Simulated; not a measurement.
# Property card for K2NaYF6

Theory: DFT PBE, scalar-relativistic, plane waves, PAW.

Settings: cutoff 420 eV, Γ-centred mesh 6×6×6 on the computed 10-atom cell, Gaussian smearing of 0.02 eV; no spin polarisation.

The structure is relaxed at this level of theory with its symmetry kept. Whether it is the stable form of this composition wasn't checked.

```xyz
10
Lattice="0.0000 4.4497 4.4497 4.4497 0.0000 4.4497 4.4497 4.4497 0.0000" Properties=species:S:1:pos:R:3 pbc="T T T"
K     6.6746    6.6746    6.6746
K     2.2249    2.2249    2.2249
Na    4.4497    4.4497    4.4497
Y     0.0000    0.0000    0.0000
F     2.1685    4.4497    4.4497
F     4.4497    4.4497    2.1685
F     6.7309    4.4497    4.4497
F     4.4497    2.1685    4.4497
F     4.4497    6.7309    4.4497
F     4.4497    4.4497    6.7309
```

```
Space group                                                                                                                                 : Fm-3m (No. 225)
Volume per atom                                                                                                                             : 17.62 Å³
Formation energy from the elements' standard states (uncorrected)                                                                           : -3.305 eV/atom
Kohn–Sham band gap                                                                                                                          : 6.28 eV, direct at Γ
Löwdin character of the top 1 eV of the valence band                                                                                        : F 2p 98 %
Löwdin character of the lowest 1 eV of the conduction band                                                                                  : K 4s 59 %, F 2s 12 %, Y 5s 12 %, Na 3s 9 %
Electron masses at the edge by Cartesian direction of the standard setting (m_e; degenerate bands sorted by energy; no spin-orbit coupling) : x: 0.57; y: 0.57; z: 0.57
Hole masses at the edge by Cartesian direction of the standard setting (m_e; degenerate bands sorted by energy; no spin-orbit coupling)     : x: over 30, 3.1, 3.1; y: over 30, 3.1, 3.1; z: over 30, 3.1, 3.1
Bulk modulus                                                                                                                                : 34 GPa
Its pressure derivative                                                                                                                     : 5.4
Electronic dielectric constant xx, yy, zz of the standard setting (independent particles)                                                   : 2.1, 2.1, 2.1
Bader charges (e)                                                                                                                           : K (2 in the cell) 0.90, Na (1 in the cell) 0.89, Y (1 in the cell) 2.29, F (6 in the cell) -0.83
```

Cost: 12 runs of about 13 core-minutes in all, on AMD EPYC (Zen 3) (shared hosts).